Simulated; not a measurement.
# Two states of SrCuO$_{2}$

```
CELL_PARAMETERS angstrom
1.76517 8.06433 0.00000
1.76517 -8.06433 0.00000
0.00000 0.00000 -3.83870
ATOMIC_POSITIONS crystal
O 0.94200 0.05800 0.75000
O 0.05800 0.94200 0.25000
O 0.18100 0.81900 0.75000
O 0.81900 0.18100 0.25000
Cu 0.06200 0.93800 0.75000
Cu 0.93800 0.06200 0.25000
Sr 0.32000 0.68000 0.75000
Sr 0.68000 0.32000 0.25000
```

Method: r2SCAN, with U_eff = 6.89 eV on Cu d (all-electron-ortho-atomic projectors); PAW, plane waves to 500 eV, 5×5×5 Γ-centred mesh, fermi-dirac occupations (width 0.1 eV), atoms fixed.

State A: Cu5 up, Cu6 up (collinear spin). State B: Cu5 up, Cu6 down (collinear spin).

Q: Compare the two self-consistent states.

A: State A is lower by 3.1 meV an atom at zero smearing.

| state | free energy (meV/atom) | largest moment in a small sphere (μB) | net moment (μB/cell) | gap on mesh (eV) | pressure (GPa) | largest force (eV/Å) |
| --- | --- | --- | --- | --- | --- | --- |
| A | 0.0 | 0.72 | 2.00 | 1.17 | 7.7 | 2.71 |
| B | 3.1 | 0.73 | 0.00 | 1.40 | 7.7 | 2.71 |

Origin: a database entry at a rescaled volume. Caveats: forces this large suggest misplaced atoms in the database entry; atoms or cell far from equilibrium; an odd or shifted mesh can miss the band edges, so this level's true gap may be smaller.

Cost: of two timed runs behind this (inputs of 8 atoms), the shorter needed 2.6 min of wall time and the longer 2.8 min, on one thread (processor not recorded). The program was a development build.
